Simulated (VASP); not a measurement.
# ZnSe (Stilleite) (F-43m) in VASP: further runs, part 2 of 2

VASP 6.6.1. Earlier steps stand in the parts before.

## Step 3: Relaxation of the atoms, PBE+MBD-FI (atoms moved at random, drawn with an rms of 0.05 Å)

The input, INCAR:

```
PREC = Accurate
ENCUT = 550
EDIFF = 1E-6
ISMEAR = 0
SIGMA = 0.05
LREAL = False
LASPH = True
NELM = 80
ALGO = Normal
ISIF = 2
LWAVE = False
LCHARG = False
GGA = PE
IVDW = 263
IBRION = 2
NSW = 60
EDIFFG = -0.005
```

The input, KPOINTS:

```
regular mesh
0
Gamma
  8 8 8
```

The input, POSCAR:

```
ZnSe
1.0
    0.0000000000      2.8338000000      2.8338000000
    2.8338000000      0.0000000000      2.8338000000
    2.8338000000      2.8338000000      0.0000000000
Se Zn
1 1
Cartesian
    4.2484726332      4.2869017950      4.2704374170
   -0.0332631444     -0.0131941728     -0.0337278876
```

Potentials or basis: VASP PAW PBE potentials, release 64 (Se_GW, Zn_GW).

Started as:

```console
$ cat potpaw_PBE.64/Se_GW/POTCAR potpaw_PBE.64/Zn_GW/POTCAR > POTCAR
$ mpirun -np 1 vasp_std > vasp.out
```

OUTCAR:

```text
PREC = Accurate
   ENCUT = 550
   EDIFF = 1E-6
   ISMEAR = 0
   LREAL = False
   LASPH = True
   NELM = 80
   ISIF = 2
   GGA = PE
   IVDW = 263
   IBRION = 2
   NSW = 60
   EDIFFG = -0.005
  IVDW = 263

 ion  position               nearest neighbor table
   1  0.760  0.747  0.753-   2 2.38   2 2.47   2 2.48   2 2.50
   2  0.998  0.991  0.998-   1 2.38   1 2.47   1 2.48   1 2.50

  LATTYP: Found a face centered cubic cell.
 ALAT       =     5.6676000000

  Lattice vectors:

 A1 = (   0.0000000000,   2.8338000000,   2.8338000000)
 A2 = (   2.8338000000,   0.0000000000,   2.8338000000)
 A3 = (   2.8338000000,   2.8338000000,   0.0000000000)

Analysis of symmetry for initial positions (statically):
=====================================================================
 Subroutine PRICEL returns:
 Original cell was already a primitive cell.

 Routine SETGRP: Setting up the symmetry group for a
[... 383 lines left out ...]
  free energy    TOTEN  =        -6.02838424 eV

  energy without entropy =       -6.02838424  energy(sigma->0) =       -6.02838424

 E-fermi :   2.8960     XC(G=0):  -9.3807

 val. band max:        2.6467231786   @ k =   0.0000   0.0000   0.0000
 cond. band min:       3.9220154188   @ k =   0.0000   0.0000   0.0000
 fundamental gap:      1.2752922402
 Fermi energy:         2.8959619565

 k-point     1 :       0.0000    0.0000    0.0000
  band No.  band energies     occupation
      1     -10.6142      2.00000
      2      -3.8982      2.00000
      3      -3.8978      2.00000
      4      -3.8975      2.00000
      5      -3.5275      2.00000
      6      -3.5275      2.00000
      7       2.6451      2.00000
      8       2.6459      2.00000
      9       2.6467      2.00000
     10       3.9220      0.00000
     11       8.4449      0.00000
     12       8.4454      0.00000
     13       8.4459      0.00000
[... 354 lines left out ...]
  band No.  band energies     occupation
      1     -10.2712      2.00000
      2      -3.8887      2.00000
      3      -3.8308      2.00000
      4      -3.8271      2.00000
      5      -3.5442      2.00000
      6      -3.5141      2.00000
      7       0.0361      2.00000
      8       1.8412      2.00000
      9       1.8890      2.00000
     10       6.0628      0.00000
     11       7.6443      0.00000
     12       9.5443      0.00000
     13       9.6912      0.00000

 [... further k-points ...]

------------------------ aborting loop because EDIFF is reached ----------------------------------------

  Tkatchenko/Scheffler method for vdW energy calculation

  Edisp (eV):   -0.44524
[... 25 lines left out ...]
  FREE ENERGIE OF THE ION-ELECTRON SYSTEM (eV)
  ---------------------------------------------------
  free  energy   TOTEN  =        -6.4736223263 eV

  energy  without entropy=       -6.4736223263  energy(sigma->0) =       -6.47362233

 reached required accuracy - stopping structural energy minimisation
```

OSZICAR:

```text
N       E                     dE             d eps       ncg     rms          rms(c)
DAV:   1     0.128612171842E+03    0.12861E+03   -0.89723E+03  6998   0.281E+03
DAV:   2     0.340703966058E+01   -0.12521E+03   -0.11906E+03  8265   0.379E+02
DAV:   3    -0.610966731971E+01   -0.95167E+01   -0.94000E+01 10576   0.111E+02
[... 33 lines left out ...]
DAV:   3    -0.602837319553E+01    0.20820E-06   -0.18734E-06  6729   0.541E-02
   5 F= -.64736244E+01 E0= -.64736244E+01  d E =-.535526E-04
       N       E                     dE             d eps       ncg     rms          rms(c)
DAV:   1    -0.602837719621E+01   -0.37925E-05   -0.48656E-03  8040   0.655E-01    0.524E-03
DAV:   2    -0.602838424288E+01   -0.70467E-05   -0.74542E-05  9647   0.124E-01    0.201E-03
DAV:   3    -0.602838423895E+01    0.39217E-08   -0.46893E-07  6126   0.313E-02
   6 F= -.64736223E+01 E0= -.64736223E+01  d E =-.515005E-04
```

What came out:

```yaml
Free_energy: -6.4736 eV
Energy_gained_by_relaxing: 9.6 meV/atom
Ionic_steps: 6
Pressure_after_relaxing: 0.5 GPa
Band_gap_on_the_k_mesh: 1.28 eV, direct
Hirshfeld_charges: Se -0.19; Zn +0.19 e
Dispersion_energy_per_atom: -0.223 eV
```

Forces on the atoms (eV/Å):
```
Se   0.003  0.000  0.000
Zn  -0.003  0.000  0.000
```

Step by step:
```csv
step,energy change (eV),largest force (eV/Å),pressure (GPa)
1,0.0000,0.5112,0.76
2,-0.0167,0.1739,0.58
3,-0.0192,0.0300,0.55
4,-0.0192,0.0289,0.54
5,-0.0192,0.0092,0.54
6,-0.0192,0.0029,0.54
```

Final structure:
```
CELL_PARAMETERS angstrom
0.00000 2.83380 2.83380
2.83380 0.00000 2.83380
2.83380 2.83380 0.00000
ATOMIC_POSITIONS crystal
Se 0.75400 0.74356 0.75006
Zn 0.00386 0.99365 0.00020
```

Levels at points of the mesh, in eV from the valence-band top:
| k point | band 6 | band 7 | band 8 | band 9 | band 10 | band 11 | band 12 | band 13 |
| --- | --- | --- | --- | --- | --- | --- | --- | --- |
| (0.00, 0.00, 0.00) | -6.17 | 0.00 | 0.00 | 0.00 | 1.28 | 5.80 | 5.80 | 5.80 |
| (0.50, 0.00, 0.00) | -6.02 | -5.23 | -0.87 | -0.87 | 2.53 | 6.38 | 6.38 | 8.57 |
| (0.00, 0.50, 0.00) | -6.02 | -5.23 | -0.87 | -0.87 | 2.54 | 6.38 | 6.38 | 8.57 |
| (0.00, 0.00, 0.50) | -6.02 | -5.23 | -0.87 | -0.87 | 2.54 | 6.38 | 6.38 | 8.57 |
| (0.50, 0.50, 0.50) | -6.02 | -5.23 | -0.87 | -0.87 | 2.53 | 6.38 | 6.38 | 8.57 |
| (0.50, 0.50, 0.00) | -6.00 | -4.75 | -2.19 | -2.19 | 2.98 | 3.46 | 10.72 | 11.24 |
| (0.00, 0.50, 0.50) | -6.00 | -4.75 | -2.19 | -2.19 | 2.98 | 3.46 | 10.72 | 11.24 |
| (0.50, 0.00, 0.50) | -6.00 | -4.75 | -2.19 | -2.19 | 2.98 | 3.46 | 10.72 | 11.24 |

## Step 4: Comparison with measurements

Step 2. Measured gap of ZnSe: 2.695 eV (an exciton energy, a little under the gap; 300 K; “Alloy Disordering Effects on the Thermal Conductivity and Energy Gap Temperature Dependence of Cd1−xZnxSe Ternary Crystals Grown by the Bridgman Method”, 2023, pmc:10253836). This calculation gives 1.17 eV (-1.52 eV). So large a miss can be the level of theory's own, or it may mean another phase, state or a wrong row. Spin-orbit coupling on Se is left out. The value is that of PBEsol, without temperature or zero-point motion. Semilocal functionals fall short of measured gaps as a rule.
